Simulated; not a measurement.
## Computed properties of MoSe2 (R3m)

All numbers come from a plane-wave code. (Simulation; no magnetic order is allowed.)

The cell is MoSe2 (R3m) from a database of computed structures; cell and atoms were relaxed with r2SCAN+rVV10. Space group R3m (No. 160), trigonal; conventional cell a = 3.308 Å, c = 19.599 Å, 20.64 Å³ an atom. Mo is surrounded by 6 Se at 2.53 Å; Se is surrounded by 3 Mo at 2.53 Å.

Relaxed lattice by functional, symmetry kept:
```tsv
functional	k mesh	a (Å)	c (Å)	volume (Å³/atom)
PBE-D3(BJ)	8×8×8	3.283	18.991	19.69
r2SCAN+rVV10	8×8×8	3.308	19.599	20.64
PBE-D4	8×8×8	3.286	19.109	19.85
```

On this one geometry the levels give:
```json
{"level": "LDA", "k mesh": "10×10×10", "gap (eV)": "0.85", "kind": "indirect", "edges": "T → Γ–S₀ (0.55)", "least direct gap (eV)": "1.46", "rough cost": "20 core-seconds"}
{"level": "PBE", "k mesh": "10×10×10", "gap (eV)": "0.92", "kind": "indirect", "edges": "T → Γ–S₀ (0.59)", "least direct gap (eV)": "1.46", "rough cost": "23 core-seconds"}
{"level": "PBE+SOC", "k mesh": "10×10×10", "gap (eV)": "0.88", "kind": "indirect", "edges": "T → Γ–S₀ (0.55)", "least direct gap (eV)": "1.35", "rough cost": "2.1 core-minutes"}
{"level": "r2SCAN", "k mesh": "10×10×10", "gap (eV)": "1.02", "kind": "indirect", "edges": "T → Γ–S₀ (0.55)", "least direct gap (eV)": "1.55", "rough cost": "50 core-seconds"}
{"level": "HSE06", "k mesh": "6×6×6", "gap (eV)": "1.41", "kind": "indirect", "edges": "T → Γ–S₀ (0.55)", "least direct gap (eV)": "1.90", "rough cost": "9 core-minutes"}
{"level": "PBE0", "k mesh": "6×6×6", "gap (eV)": "2.07", "kind": "indirect", "edges": "T → Γ–S₀ (0.55)", "least direct gap (eV)": "2.56", "rough cost": "8 core-minutes"}
```
PBE, PBE+SOC: smearing of 0.02 eV; the others have fixed occupations.
Wave cutoffs: 420 eV, 500 eV (r2SCAN).
Points off the special ones are mesh points or PBE's searched band edges, reused at the other levels.
Costs come from shared machines and give only the order; PBE's includes the band path. The runs had 2 threads of Arm Neoverse V1, with other jobs on the host.

The HSE06 gap is indirect, 1.41 eV (T to Γ–S₀ (0.55 of the way from Γ)), below the direct gap of 1.90 eV at H₀–L (0.08 of the way from H₀). Spin-orbit coupling changes the PBE gap by -0.04 eV, to 0.88 eV.

r2SCAN covers 20 % of the step from PBE to HSE06, while HSE06 needs about 11 times r2SCAN's cost (on a coarser mesh). For gaps to 0.1 eV, spin-orbit coupling (up to 0.11 eV here) has to be included. Among these functionals the gap stays indirect.

PBE (ground state on 8×8×8): ε∞: 16.68 along x and y, 7.46 along z. Born charges, averaged over directions: Mo -1.50, Se +0.73 to +0.77 e.

Only the levels marked +SOC include spin-orbit coupling.
